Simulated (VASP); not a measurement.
RuN, 2 atoms in the cell. It takes space group I-4m2 (No. 119, tetragonal). Conventional cell: a = 3.034 Å, b = 3.034 Å, c = 4.564 Å, α = 90.00°, β = 90.00°, γ = 90.00°. Around Ru (site symmetry -4m2) lie 4 N at 1.90 Å. N (site symmetry -4m2) is surrounded by 4 Ru at 1.90 Å. The cell comes from a database or a generator and needn't be the stable form of this composition. The cell isn't the ideal one: strain -0.0600 x Voigt [1, 1, 0, 0, 0, 0], atoms carried along.

```yaml
Program: VASP 6.6.1
Task: single point
Functional: PBEsol
Potentials_or_basis: VASP PAW PBE potentials, release 64 (Ru_pv, N)
Cutoff: 520 eV
k_mesh: 18 × 18 × 18
Occupations: gaussian, width 0.15 eV
Spin: no spin polarisation
Dipole_correction: no
Further_INCAR_settings: ALGO = Fast; EDIFF = 1e-07; NBANDS = 16
```

Potentials or basis: VASP PAW PBE potentials, release 64 (Ru_pv, N).

Launch:

```sh
$ cat potpaw_PBE.64/Ru_pv/POTCAR potpaw_PBE.64/N/POTCAR > POTCAR
$ mpirun -np 1 vasp_std > vasp.out
```

Hardware: 1 thread of Intel(R) Xeon(R) 6975P-C (Granite Rapids), on a shared host.

Question: How long does it take, and how much memory?

Answer: It took 46 s on 1 thread of Intel(R) Xeon(R) 6975P-C (Granite Rapids) (shared host), peak memory 0.27 GiB. Counts: scf iterations 14, k points 480.
